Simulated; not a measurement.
# MoSe2: the cost of one run

Method: DFT PBEsol+D3(BJ), scalar-relativistic, plane waves, PAW.

1 further run of the same task is left out (set aside as unsound or not needed).

## Step 1: The starting structure

The structure is trigonal, space group R3m (No. 160). The conventional cell has a = 3.237 Å, b = 3.237 Å, c = 18.381 Å, α = 90.00°, β = 90.00°, γ = 120.00°. Mo (site symmetry 3m) has 6 Se at 2.50 Å as nearest neighbours. Se (site symmetry 3m) is surrounded by 3 Mo at 2.50 Å.

As a file:

```
Mo Se
1.0
     1.61840    0.93439    6.12715
    -1.61840    0.93439    6.12715
     0.00000   -1.86877    6.12715
Mo Se
1 2
Direct
  0.66688 0.66688 0.66688
  0.24286 0.24286 0.24286
  0.42403 0.42403 0.42403
```

It is the result of an earlier relaxation at this level (volume 18.53 Å³/atom; gap on the mesh: 0.61 eV).

## Step 2: What is varied

The energy is mapped over volume and the cell's shape.

First coordinate, volume per atom: 5 values from 15.57 to 21.50 Å³. Second coordinate, c/a of the conventional cell: 5 values from 4.73 to 6.81.

Nothing else is relaxed (fractional coordinates fixed). Energies count from the relaxed crystal. Points are written as (first, second).

## Step 3: Grid point (15.57 Å³, 5.18)

The input, input.yaml:

```yaml
crystal:
  lattice:
    - [1.5740434581, 0.9087744142, 5.4409435534]
    - [-1.5740434581, 0.9087744142, 5.4409435534]
    - [0.0, -1.8175488285, 5.4409435534]
  atoms:
    - { symbol: Mo, position: [0.6668775896, 0.6668775896, 0.6668775896] }
    - { symbol: Se, position: [0.2428569433, 0.2428569433, 0.2428569433] }
    - { symbol: Se, position: [0.4240321338, 0.4240321338, 0.4240321338] }
basis:
  ecutwfc: 420
kpoints:
  mp_grid: { grid: [12, 12, 12] }
hamiltonian:
  xc: pbesol
  pseudopotentials: { kind: paw, paw: { folder: soft_1 } }
  dispersion: d3bj
scf:
  occupations: { method: gaussian, width: 0.05 }
output:
  forces: true
  stress: true
  eigenvalues: true
  write_density: true
  write_potential: true
  elf: true
  volumetric_format: npy
```

The run is started by

```console
dft run input.yaml --threads 1 --pin off --max-ram 2048MiB --backend cpu --events-out ev --progress --plain --runs-dir out
```

What time and memory should one allow on 1 thread of Intel Xeon 6975P-C (Granite Rapids), shared host?

About 17 s, with a peak of 0.55 GiB.
